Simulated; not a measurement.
SnP: frozen-core PAW against all-electron methods

```
CELL_PARAMETERS angstrom
-1.96447 1.90484 2.98150
1.90484 -1.96447 2.98150
1.92616 1.92616 -3.01981
ATOMIC_POSITIONS crystal
Sn 0.00000 0.00000 0.00000
P 0.42800 0.42800 0.00000
```

Atom numbers follow the list: Sn1, P2.

The cell is COD entry 4343767, as deposited and not checked against the literature; nothing was relaxed. The listed cell was then made from it by scaling, straining or moving an atom.

Spin–orbit coupling is left out, though it moves levels of the heavy atoms by tenths of an eV or more.

All numbers are computed: DFT, PBEsol, PAW with the program's default frozen-core files, scalar-relativistic; DFT, PBEsol, all-electron PAW with datasets made for the crystal, scalar-relativistic; DFT, PBEsol, all-electron LAPW, scalar-relativistic.

For PAW: a Γ-centred 13×13×13 k mesh, Fermi–Dirac smearing of 0.05 eV, cutoff 420 eV, no spin polarisation; the PAW files were made with PBE, and the program remakes their frozen cores for this functional. The crystal-made all-electron datasets (AE datasets) take a cutoff of 240 eV at this cell. LAPW targets a basis error of 0.5 meV/atom. The runs share mesh, smearing and spin set-up. Plane-wave (PAW) pressures include the program's estimate of the Pulay term.

Stress and pressure are positive in compression.

The change that made this cell: equal xy, yz and zx engineering shear strains of -2 %.

| quantity | PAW | AE datasets | LAPW |
| --- | --- | --- | --- |
| pressure (GPa) | 0.03 | 0.02 | 0.03 |
| stress xx (GPa) | -1.09 | -1.09 | -1.09 |
| stress zz (GPa) | 2.26 | 2.25 | 2.25 |
| stress yz (GPa) | 0.50 | 0.50 | 0.50 |
| stress xz (GPa) | 0.50 | 0.50 | 0.50 |
| stress xy (GPa) | 1.49 | 1.49 | 1.49 |
| force on Sn1, z (eV/Å) | -0.362 | -0.360 | -0.360 |
| force on P2, z (eV/Å) | 0.362 | 0.360 | 0.360 |

Timing: 3 timed runs behind this (inputs of 2 atoms) needed 19 s to 1.9 min of wall time each, on one thread of Intel Xeon 6975P-C (Granite Rapids). Launch command: `dft run input.yaml --threads 1 --pin off --max-ram 3072MiB --backend cpu --events-out ev --progress --plain --runs-dir out`. The hosts were shared, so the times are rough. The program was a development build.
